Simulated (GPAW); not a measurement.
W:

```
CELL_PARAMETERS angstrom
-1.58234 1.58234 1.58234
1.58234 -1.58234 1.58234
1.58234 1.58234 -1.58234
ATOMIC_POSITIONS crystal
W 0.00000 0.00000 0.00000
```

```yaml
Program: GPAW 26.7.0
Task: relaxation of cell and atoms
Functional: BLYP
Dispersion: D3(BJ)
Potentials_or_basis: PAW data sets generated in the run's folder for this functional
Cutoff: 600 eV
Basis: pw
k_mesh: 12 × 12 × 12
Occupations: fermi-dirac, width 0.05 eV
Spin: no spin polarisation
```

At the start: pressure -3.7 GPa; volume 15.85 Å³/atom.

Q: How do energy, volume and symmetry change on relaxing?

A: Over 11 steps the energy falls by 2.3 meV/atom and the volume is 15.66 Å³/atom (-1.2 %); space group Im-3m (No. 229, to 0.05 Å).

Step by step:
```
step  energy change (eV)  largest force (eV/Å)  pressure (GPa)  volume (Å³)
   1              0.0000                0.0000           -3.71        15.85
   2             -0.0023                0.0000           -0.38        15.67
   3             -0.0005                0.0000            3.47        15.49
   4             -0.0012                0.0000            2.65        15.52
   5             -0.0020                0.0000            1.24        15.59
   6             -0.0023                0.0000           -0.43        15.68
   7             -0.0023                0.0000           -0.41        15.68
   8             -0.0023                0.0000           -0.36        15.67
   9             -0.0023                0.0000           -0.29        15.67
  10             -0.0023                0.0000           -0.21        15.67
  11             -0.0023                0.0000           -0.11        15.66
```

Final structure:
```xyz
1
Lattice="-1.5761 1.5761 1.5761 1.5761 -1.5761 1.5761 1.5761 1.5761 -1.5761" Properties=species:S:1:pos:R:3 pbc="T T T"
W     0.0000    0.0000    0.0000
```

Caveat: the real-space grid changes only in steps as the cell moves; pairwise dispersion overbinds metals, which lowers pressure and volume.

The BLYP+D3(BJ) cell relaxation behind this took 54 s of wall time on one thread of Arm Neoverse V2. The host was shared with other jobs.
